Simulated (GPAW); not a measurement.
Runs of GPAW 26.7.0 on KNbO3. Symmetry: Pm-3m, No. 221, cubic system. Conventional cell: a = 4.029 Å, b = 4.029 Å, c = 4.029 Å, α = 90.00°, β = 90.00°, γ = 90.00°. Nb (site symmetry m-3m) has 6 O at 2.01 Å as nearest neighbours. K (site symmetry m-3m) has 12 O at 2.85 Å as nearest neighbours. O (site symmetry 4/mmm) has 2 Nb at 2.01 Å as nearest neighbours. Measurements of this composition are mostly on another form, of space group No. 38.

```tsv
task	level	potentials or basis	spin	U	fixed moment (μB)	cell	k mesh	smearing	maxiter	band path	band points	U projector left unscaled	data set	other keys	gap on the mesh (eV)	pressure (GPa)	moment (μB)
band structure	r2SCAN	GPAW PAW data sets (gpaw-data 1.2.1), pw	collinear, random start	-	-	as given	5 × 5 × 5	fermi-dirac 0.05 eV	150	GXMGRX,MR	60	-	-	-	2.00	(b)	0.00
single point	TASK+U	GPAW PAW data sets (gpaw-data 1.2.1), pw	collinear, ferromagnetic start	Nb d U = 3.5 eV	-	as given	6 × 6 × 6	fermi-dirac 0.05 eV	150	-	-	no	-	-	3.03	(a)	0.00
single point	M06-L+U	GPAW PAW data sets (gpaw-data 1.2.1), other valence, pw	off	Nb d U = 5 eV	-	as given	7 × 7 × 7	fermi-dirac 0.05 eV	150	-	-	no	Nb 5	-	2.66	14.9	-
relaxation of cell and atoms	OLYP+U	PAW data sets generated in the run's folder for this functional, pw	off	Nb d U = 6.2 eV	-	relaxed	5 × 5 × 5	fermi-dirac 0.1 eV	60	-	-	no	-	several, not listed	2.71	0.1	-
single point	PBEsol+U	PAW data sets generated in the run's folder for this functional, pw	collinear, ferromagnetic start	Nb d U = 6 eV	0.5	as given	7 × 7 × 7	fermi-dirac 0.05 eV	150	-	-	no	-	-	-	-1.4	0.50
single point	PBE	GPAW PAW data sets (gpaw-data 1.2.1), pw	off	-	-	as given	7 × 7 × 7	fermi-dirac 0.05 eV	150	-	-	-	-	-	1.56	-1.4	-
```

Alike in all rows: cutoff (eV) 800.

Fill in the values left out.

(a) 8.2; (b) -5.7.

Caveats: the PAW data sets were made with another functional, which shifts forces and pressure a little (some runs); an odd mesh through Γ misses points on the zone boundary, where band edges often lie (some runs); the mesh misses the band edges, which the band path finds closer together (some runs); the real-space grid changes only in steps as the cell moves (some runs); the total moment is fixed, so each spin has its own Fermi level (some runs).

A k mesh can miss the band edges, and the runs leave out spin-orbit coupling on Nb.

The runs don't all hold the same shells in valence.

Wall-clock times with 5 atoms in the input: PBE single point, 50 s; OLYP+U cell relaxation, 88 s; PBEsol+U single point, 1.9 min; M06-L+U single point, 5.5 min; TASK+U single point, 6.1 min; r2SCAN band structure, 10 min. They ran on one thread of Arm Neoverse V1. Each time covers all that its run computed. The hosts were shared with other jobs.
